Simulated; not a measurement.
Ge₃N₄ at a changed volume — electric field gradients

The cell is an entry of the Crystallography Open Database (COD), relaxed with PBE at fixed cell and then changed (volume scaled by 1.02, ions relaxed).

Space group I-43d (No. 220); a = 6.9107 Å.

| site | Wyckoff | site symmetry | x | y | z |
| --- | --- | --- | --- | --- | --- |
| Ge | 12b | -4.. | 0.3750 | 0.5000 | 0.7500 |
| N | 16c | .3. | 0.2776 | 0.2776 | 0.2776 |

One atom of each set is listed; the run and its k-mesh use a cell of 14 atoms with edges of 5.98, 5.98, 5.98 Å.

Method: Kohn–Sham DFT, PBE, plane waves and PAW, scalar-relativistic, 420 eV cutoff, Γ-centred 6×6×6 k-points, Fermi–Dirac smearing 0.02 eV.

C_Q = eQV_zz/h, which is 24.18 MHz for Q = 1 b and V_zz = 10²¹ V/m²; η = (V_xx − V_yy)/V_zz.

⁷³Ge: I = 9/2, Q = -196.0 mb; N-14: I = 1, Q = 20.44 mb. Q values from Pyykkö, Mol. Phys. 116, 1328 (2018).

```csv
site,atoms,first shell,V_zz (10²¹ V/m²),η,C_Q (MHz)
Ge,6,4 N at 1.87 Å,0.064,0.00,-0.301
N,8,3 Ge at 1.87 Å,-8.87,0.00,-4.39
```

An axis of threefold or higher order runs through Ge and N, so V_zz lies along it and η is zero.

The relaxation (2 steps) took 11 s of wall time (39 s of CPU time) and 0.73 GiB at its peak, on 4 threads of Arm Neoverse V1 (aarch64; 8 cores open to the job, memory cap 8.0 GiB, no GPU), a shared host with a load of 0.5 a core.
